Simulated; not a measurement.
An input (plane waves, PAW) for GdSF that has something wrong with it:

```yaml
crystal:
  lattice:
    - [3.835047594, 0.0, 0.0]
    - [0.0, 3.835047594, 0.0]
    - [0.0, 0.0, 6.8612339133]
  atoms:
    - { symbol: Gd, position: [0.5, 0.0, 0.2286341278], spin: 7.0 }
    - { symbol: Gd, position: [0.0, 0.5, 0.7713658722], spin: 7.0 }
    - { symbol: S, position: [0.5, 0.0, 0.6466153166] }
    - { symbol: S, position: [0.0, 0.5, 0.3533846834] }
    - { symbol: F, position: [0.0, 0.0, 0.0] }
    - { symbol: F, position: [0.5, 0.5, 0.0] }
basis:
  ecutwfc: 500
  ecutrho_ratio: 4
kpoints:
  mp_grid: { grid: [6, 6, 4] }
hamiltonian:
  xc: r2scan
scf:
  max_iter: 75
output:
  forces: true
  stress: true
magnetization:
  spin_polarized: true
```

Launched as:
```sh
dft run input.yaml --threads 4 --pin off --max-ram 8192MiB --backend cpu --events-out ev --progress --plain --runs-dir out
```

Task: What is wrong with it?

Result: No occupation method. Against the sound input: scf.occupations: {"method": "gaussian", "width": 0.05} → null (the cap on iterations is only a precaution).

What the program printed:

```
Error: YAML parse error: `scf.occupations.method` is required: fixed only where the cell keeps a band gap throughout the run, explicit beside scf.occupations.values (under evaluate: without them), else a smearing such as fermi_dirac (scf.occupations.width is optional; its entry in the input reference gives the default)
```

The input was refused before any iteration. It ran for 0.02 s on 4 threads of Intel(R) Xeon(R) Platinum 8488C (Sapphire Rapids) (shared host), peak memory 0.031 GiB. The run before the change (r²SCAN, 500 eV, 6×6×4 mesh) gave:

```tsv
run	P (GPa)	gap on the mesh (eV)	cell moment (μB)	largest force component (eV/Å)
sound	0.0	1.44	14.00	0.006
```

The two runs also differ in their start: the sound one had the moments 7.61, 7.61, 0.00, 0.00, 0.00, 0.00 μB typed, and went on from the state of an earlier run.

The chain of runs began from a cell as deposited in COD, expanded in volume.

Of that run: Semilocal functionals without a U place occupied f levels too high and empty ones too low, so gaps that touch them come out too small. The run wasn't fully tested for a lower electronic state.
